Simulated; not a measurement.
# LaPtGe

The computed numbers are results of r²SCAN, scalar-relativistic (no spin polarisation) in a plane-wave PAW code at 500 eV, 10×10×10 k-mesh, Gaussian smearing of 0.05 eV; PAW files: the program's generated set soft_2.

```xyz
6
Lattice="-2.1460 2.1460 7.5147 2.1460 -2.1460 7.5147 2.1460 2.1460 -7.5147" Properties=species:S:1:pos:R:3 pbc="T T T"
Ge    0.0000    2.1460    2.5438
Ge    0.0000    0.0000   13.8158
La    2.1460    0.0000    3.7443
La    0.0000    0.0000    7.5016
Pt    0.0000    2.1460    5.0440
Pt    0.0000    0.0000    1.2866
```

The chain of runs began from a structure of the Materials Project database, expanded in volume; all values here are this work's own. Such entries can be computed or ordered models and not known phases.

The run above is the reference. The same cell was run again with other input settings; several of them aren't fit for production, so the rows show the settings' effect and aren't properties of the material.

```tsv
keys changed	outcome	ΔE (meV/atom)	P (GPa)	gap on the mesh (eV)	cell moment (μB)	largest force component (eV/Å)	SCF iterations	rough core-seconds	new warnings
none (reference)	converged	0.0	0.0	metal	–	0.005	–	–	–
basis.xc_grid: 1; scf.lower_state_search: "light"	converged	-0.1	0.0	metal	–	0.007	9	150	–
hamiltonian.dispersion: "d3bj"	converged	–	-1.6	metal	–	0.004	9	150	dispersion damping borrowed
basis.xc_grid: 1; kpoints.mp_grid.grid: [10, 10, 10] → [8, 8, 8]	converged	0.5	0.0	metal	–	0.080	9	80	–
hamiltonian.hubbard: {"sites": [{"species": "La", "l": "f", "u_eff": 2.0}], "double_counting": "amf"}	converged	–	0.0	metal	–	0.005	11	240	filled band counts differ across k points
```

ΔE is the energy with the smearing extrapolated to zero. It is left out where the change alters the Hamiltonian or the spin treatment. The varied runs start from atomic densities (corrected by the program's trained start where that serves), with the default search for lower states unless a row changes it.

(1) What happens with these changes: scf.occupations.width: 0.05 → null; scf.occupations.method: "gaussian" → "tetrahedron"?

(2) What happens with these changes: kpoints.mp_grid.grid: [10, 10, 10] → [12, 12, 12]?

Answers:

(1) outcome converged, ΔE (meV/atom) -0.2, P (GPa) 0.0, gap on the mesh (eV) metal, largest force component (eV/Å) 0.022, SCF iterations 9, rough core-seconds 180, new warnings band table not solved further; tetrahedron derivatives may miss energy slope.

(2) outcome converged, ΔE (meV/atom) -0.6, P (GPa) 0.0, gap on the mesh (eV) metal, largest force component (eV/Å) 0.047, SCF iterations 9, rough core-seconds 230.

The pair part of a dispersion correction pulls inward (a three-body part mostly pushes out), and in metals and ionic crystals with large ions it often overbinds.

Of the reference: Scalar-relativistic only: spin–orbit splittings of the heavy atoms' levels are missing.

Hardware used for the timed runs behind this: 4 threads of AMD EPYC 7R43 (Zen 3). The hosts were shared, and the program was a development build.
